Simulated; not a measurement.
**Be₂GeO₄: ¹⁷O NMR of the central transition**

Cell: a computed structure from the Materials Project (it need not be an observed phase).

Space group R-3:H (No. 148); a = 12.7621, c = 8.4426 Å, γ = 120.00°.

```
site  Wyckoff  site symmetry       x       y       z
 Be1      18f              1  0.1245  0.4730  0.5827
 Be3      18f              1  0.0197  0.2141  0.5852
  Ge      18f              1  0.0182  0.2127  0.2504
 O19      18f              1  0.7865  0.2433  0.4080
 O20      18f              1  0.0074  0.3356  0.5836
 O23      18f              1  0.0949  0.2139  0.4252
 O24      18f              1  0.0809  0.2059  0.7501
```

One atom of each set is listed; the run and its k-mesh use a cell of 42 atoms with edges of 7.89, 7.89, 7.89 Å.

Computed with an electronic-structure code: DFT, PBE, plane waves and PAW, scalar-relativistic, 550 eV cutoff, Γ-centred 3×3×3 k-points, Fermi–Dirac smearing 0.02 eV.

¹⁷O has I = 5/2 and Q = -25.58 mb (Pyykkö 2018); at 21.1 T its Larmor frequency is ν₀ = 121.8 MHz. Only the quadrupole interaction is simulated: positions count from each site's isotropic chemical shift, and J coupling is left out, as are shift anisotropy and dipolar coupling, which fast spinning averages.

(1) Simulate the second-order pattern (fast magic-angle spinning, Gaussian broadening 0.2 kHz) of site O19 (2 Be at 1.63–1.64 Å, 1 Ge at 1.75 Å).

## Answers

(1) The calculation gives C_Q = -5.81 MHz and η = 0.93, so ν_Q = 0.871 MHz and the centre of gravity lies at -17.6 ppm (-2.14 kHz).

```tsv
offset (kHz)	height
-5.030	0
-4.893	0
-4.756	4
-4.619	11
-4.483	15
-4.346	16
-4.209	17
-4.072	18
-3.935	18
-3.798	19
-3.662	20
-3.525	21
-3.388	22
-3.251	23
-3.114	25
-2.978	26
-2.841	30
-2.704	46
-2.567	71
-2.430	92
-2.293	100
-2.157	87
-2.020	68
-1.883	56
-1.746	50
-1.609	45
-1.473	41
-1.336	38
-1.199	36
-1.062	34
-0.925	32
-0.788	30
-0.652	29
-0.515	28
-0.378	27
-0.241	26
-0.104	22
0.033	9
0.169	1
0.306	0
```

At this cell the PBE pressure is 6 GPa, so with PBE the cell would grow if it were relaxed. The entry's cell may itself be off. The largest force is 0.4 eV/Å, so the atoms aren't at the calculated equilibrium and relaxing them would move these values.

Time and hardware: the run behind this (42 atoms in its input) took 70 s of wall time on one thread of Arm Neoverse V2. Command: `dft run input.yaml --threads 1 --pin off --max-ram 2560MiB --backend cpu --events-out ev --progress --plain --runs-dir out`. The host was shared, and the program was a development build.
